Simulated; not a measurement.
RbH (started from an entry of an open crystallographic database) with hydrogen sites as listed was relaxed with 5 functionals in a PAW code, cell and atoms free, the symmetry of the start kept (meshes: PBE 6×6×6, r2SCAN 6×6×6, PBEsol 6×6×6, LDA 6×6×6, HSE06 4×4×4). (Simulation; spin polarisation is off.)

The PBE result:
```cif
data_structure
_symmetry_space_group_name_H-M 'Fm-3m'
_symmetry_Int_Tables_number 225
_cell_length_a 6.0444
_cell_length_b 6.0444
_cell_length_c 6.0444
_cell_angle_alpha 90.000
_cell_angle_beta 90.000
_cell_angle_gamma 90.000
_cell_volume 220.83
loop_
_atom_site_label
_atom_site_type_symbol
_atom_site_symmetry_multiplicity
_atom_site_Wyckoff_symbol
_atom_site_fract_x
_atom_site_fract_y
_atom_site_fract_z
_atom_site_occupancy
Rb1 Rb 4 a 0.00000 0.00000 0.00000 1
H1 H 4 b 0.50000 0.00000 0.00000 1
```

Space group Fm-3m (No. 225), cubic; a = 6.044 Å in the conventional setting, 27.60 Å³ an atom. Around Rb lie 6 H at 3.02 Å; around H lie 6 Rb at 3.02 Å.

(1) What lattice does LDA give?

(2) How does the cell change with r2SCAN?

(3) Held at the r2SCAN cell, what mean stress do LDA and PBE find, and does its sign point to their own minimum?

## Answers

(1) a = 5.791 Å; the volume differs by -12.1 % from PBE's. Rb is surrounded by 6 H at 2.90 Å; H is surrounded by 6 Rb at 2.90 Å.

(2) a = 6.004 Å; the volume differs by -2.0 % from PBE's. Rb has 6 H at 3.00 Å; H has 6 Rb at 3.00 Å.

(3) Yes. LDA -1.32 GPa, and its relaxed volume is -10.3 % from r2SCAN's; PBE +0.27 GPa, and its relaxed volume is +2.0 % from r2SCAN's. Compression counts positive, so a positive stress asks for a larger cell.

Wall times with 2 atoms in the input: LDA single point, 0.49 s; PBE band structure, 0.61 s; PBE relaxation, 0.86 s; PBEsol relaxation, 0.96 s; LDA relaxation, 1.3 s; r2SCAN relaxation, 2.5 s; HSE06 relaxation, 8.2 s. They ran on 2 threads (processor not recorded). Launch command: `dft run input.yaml --threads 2 --pin off --max-ram 2211MiB --backend cpu --events-out ev --progress --plain --runs-dir out`. The times give a sense of scale, and aren't a controlled comparison. The program was a development build.
